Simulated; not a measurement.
Runs of the program on ZrSnTe. It takes space group P4/nmm (No. 129, tetragonal). The conventional cell has a = 4.097 Å, b = 4.097 Å, c = 8.786 Å, α = 90.00°, β = 90.00°, γ = 90.00°. Te (site symmetry 4mm) is surrounded by 5 Zr at 3.07 to 3.13 Å. Sn (site symmetry -4m2) has 4 Sn at 2.90 Å and 4 Zr at 3.09 Å as nearest neighbours. Around Zr (site symmetry 4mm) lie 5 Te at 3.07 to 3.13 Å and 4 Sn at 3.09 Å. The cell comes from a database or a generator and needn't be the stable form of this composition.

```csv
task,level,cutoff (eV),basis error allowed,pressure (GPa),largest force (eV/Å)
band structure,LDA,218,0.002 eV/atom,-5.2,0.03
band structure,r2SCAN,218,0.002 eV/atom,(a),0.03
band structure,PBEsol,218,0.002 eV/atom,-3.2,0.05
single point,PBEsol,236,0.001 eV/atom,-3.2,0.05
```

Alike in all rows: potentials or basis all-electron LAPW, scalar-relativistic; no spin polarisation; cell as given; k mesh 7 × 7 × 3; smearing fermi-dirac 0.05 eV.

Task: Estimate the missing entries.

Result: (a) -0.1.

Not every run made on this cell is shown here.

Wall-clock times with 6 atoms in the input: PBEsol single point, 16 s; PBEsol band structure, 25 s; LDA band structure, 27 s; r2SCAN band structure, 29 s. They ran on 4 threads of Arm Neoverse V2. Each time covers all that its run computed. The hosts were shared with other jobs. The program was a development build.
